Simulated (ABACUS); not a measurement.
Crystal: SmO.

```
Sm O
1.0
     0.00000    2.51600    2.51600
     2.51600    0.00000    2.51600
     2.51600    2.51600    0.00000
Sm O
1 1
Direct
  0.00000 0.00000 0.00000
  0.50000 0.50000 0.50000
```

| Property | Result |
| --- | --- |
| Program | ABACUS 3.10.1 |
| Task | single point |
| Functional | PBE |
| Potentials or basis | PseudoDojo NC SR 0.4.1 PBE standard, lanthanides 3+ (f in core) |
| Cutoff | 1143 eV |
| Density cutoff | 4572 eV |
| Basis | plane waves |
| k mesh | 9 × 9 × 9 |
| Occupations | fermi-dirac, width 0.05 eV |
| Spin | collinear spin, ferromagnetic start |
| Starting moments | [1.0, 1.0] μB |

On this cell: largest force zero by symmetry; net moment 0.00 μB per cell; band gap on the k mesh none (metal or under the smearing width).

The same run follows on a disturbed copy (atoms moved at random, drawn with an rms of 0.05 Å):

```
Sm O
1.0
     0.00000    2.51600    2.51600
     2.51600    0.00000    2.51600
     2.51600    2.51600    0.00000
Sm O
1 1
Direct
  0.99041 0.00263 0.01415
  0.51157 0.48681 0.48958
```

Q: What does the disturbed cell give?

A: The energy (extrapolated to zero smearing) moves by +14.6 meV/atom; largest force 0.570 eV/Å; net moment 0.00 μB per cell; band gap on the k mesh none (metal or under the smearing width).

Forces on the atoms (eV/Å):
```
Sm  -0.564 -0.047  0.073
O    0.564  0.047 -0.073
```

Caveats: the magnetic or orbital state may not be the lowest; all typed moments are zero, and the program then starts from 1 μB on every atom; spin-orbit coupling is left out, which moves the levels of the heavy elements; the 4f electrons are frozen in the core as for a trivalent ion, so they carry no moment and show no levels; there are fewer bands than atomic start orbitals, so a level may be missed at k points of high symmetry (some runs).

Of two timed runs behind this (PBE single point; inputs of 2 atoms), the shorter needed 13 s of wall time and the longer 2.1 min, on 4 MPI ranks of Intel Xeon Platinum 8488C (Sapphire Rapids). Launch command: `OMP_NUM_THREADS=1 mpirun -np 4 abacus > log`. The hosts were shared with other jobs, which can slow a run.
